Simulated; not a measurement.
# ZnSe: response to a displaced atom

ZnSe is deformed so: atom 2 (Se) moved by (0.035, 0.035, 0.000) Å. What stress and forces result, by LAPW, PAW and all-electron datasets made for the crystal?

Program: an electronic-structure code. Level of theory: DFT PBE, scalar-relativistic. These are calculated values, not measurements.

## 1. The structure to begin with

Symmetry: F-43m, No. 216, cubic system. Conventional cell: a = 5.668 Å, b = 5.668 Å, c = 5.668 Å, α = 90.00°, β = 90.00°, γ = 90.00°. Around Zn (site symmetry -43m) lie 4 Se at 2.45 Å. Around Se (site symmetry -43m) lie 4 Zn at 2.45 Å.

Structure file:

```xyz
2
Lattice="0.0000 2.8338 2.8338 2.8338 0.0000 2.8338 2.8338 2.8338 0.0000" Properties=species:S:1:pos:R:3 pbc="T T T"
Zn    0.0000    0.0000    0.0000
Se    4.2507    4.2507    4.2507
```

Atoms are numbered in the order of the input: Zn1, Se2.

## 2. The deformed structure

Space group F-43m before, Cm after.

## 3. Full-potential LAPW

input.yaml reads:

```yaml
crystal:
  lattice:
    - [0.0, 2.8338, 2.8338]
    - [2.8338, 0.0, 2.8338]
    - [2.8338, 2.8338, 0.0]
  atoms:
    - { symbol: Zn, position: [0.0, 0.0, 0.0] }
    - { symbol: Se, position: [0.75, 0.75, 0.7624761804] }
kpoints:
  mp_grid: { grid: [8, 8, 8] }
scf:
  occupations: { method: fermi_dirac, width: 0.03 }
hamiltonian:
  xc: pbe
  pseudopotentials: { kind: all_electron, lapw: { basis_error: 0.001 } }
output:
  forces: true
  stress: true
  eigenvalues: true
```

Command:

```sh
$ dft run input.yaml --threads 1 --pin off --max-ram 2048MiB --backend cpu --events-out ev --progress --plain --runs-dir out
```

## 4. Frozen-core PAW

Changes to input.yaml since step 3:

```diff
@@ -14,3 +14,3 @@
   xc: pbe
-  pseudopotentials: { kind: all_electron, lapw: { basis_error: 0.001 } }
+  pseudopotentials: { kind: paw }
 output:
@@ -19 +19,6 @@
   eigenvalues: true
+  efg: { contact_densities: true }
+  write_density: true
+  write_potential: true
+  elf: true
+  volumetric_format: npy
```

## 5. Datasets made for this crystal

Changes to input.yaml since step 4:

```diff
@@ -14,3 +14,3 @@
   xc: pbe
-  pseudopotentials: { kind: paw }
+  pseudopotentials: { kind: all_electron, datasets: crystal }
 output:
@@ -20,5 +20 @@
   efg: { contact_densities: true }
-  write_density: true
-  write_potential: true
-  elf: true
-  volumetric_format: npy
```

(Steps that only read results are left out.)

Before running it: what results should come out? Wanted: pressure; largest shear or deviatoric stress; force on Se2 along the move.

**Answer**, as computed:

| quantity | value |
| --- | --- |
| pressure | LAPW 2.19, PAW 2.17, crystal datasets 2.19 GPa |
| largest shear or deviatoric stress (LAPW) | 0.71 GPa |
| force on Se2 along the move | -0.281 eV/Å |

**Reading.** Se2 feels a force against its move, a stiffness of 5.63 eV/Å² with all periodic images moving together. No run of the undeformed cell stands beside it, so the pressure holds what the given cell had before the change. PAW: stress within 0.02 GPa of LAPW, forces within 1 meV/Å. Crystal datasets: stress within 0.01 GPa of LAPW, forces within 1 meV/Å.

Cost: 3 timed runs behind this (inputs of 2 atoms) took 17 to 76 s of wall time each, on one thread of Intel Xeon Platinum 8259CL (Skylake/Cascade Lake). The hosts were shared, so the times are rough. The program was a development build.
